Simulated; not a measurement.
The system is TiBr2.

```xyz
3
Lattice="3.6290 0.0000 0.0000 -1.8145 3.1428 0.0000 0.0000 0.0000 6.4920" Properties=species:S:1:pos:R:3 pbc="T T T"
Br    1.8145    1.0476    4.8690
Br    0.0000    2.0952    1.6230
Ti    0.0000    0.0000    0.0000
```

Base run:

- Program: an electronic-structure code
- Functional: LDA
- Potentials or basis: all-electron LAPW, scalar-relativistic
- Cutoff: 221 eV
- Density cutoff: 886 eV
- Basis error allowed: 0.002 eV/atom
- k mesh: 8 × 8 × 4
- Occupations: fermi-dirac, width 0.05 eV
- Spin: no spin polarisation

Its results: pressure -6.2 GPa; largest force 0.496 eV/Å.

**Question.** The run is repeated on the same cell with these changes: functional from LDA to r2SCAN. What comes out?

**Answer.** Pressure -1.7 GPa; largest force 0.207 eV/Å.

Caveats: the cell's inner coordinates are idealised or old, which leaves forces on the atoms.

Not every run made on this cell is shown here.

Wall-clock times with 3 atoms in the input: LDA band structure, 26 s; r2SCAN band structure, 28 s. They ran on 2 threads of Intel Xeon at 2.5 GHz (Skylake/Cascade Lake). Each time covers all that its run computed. The hosts were shared with other jobs. The program was a development build.
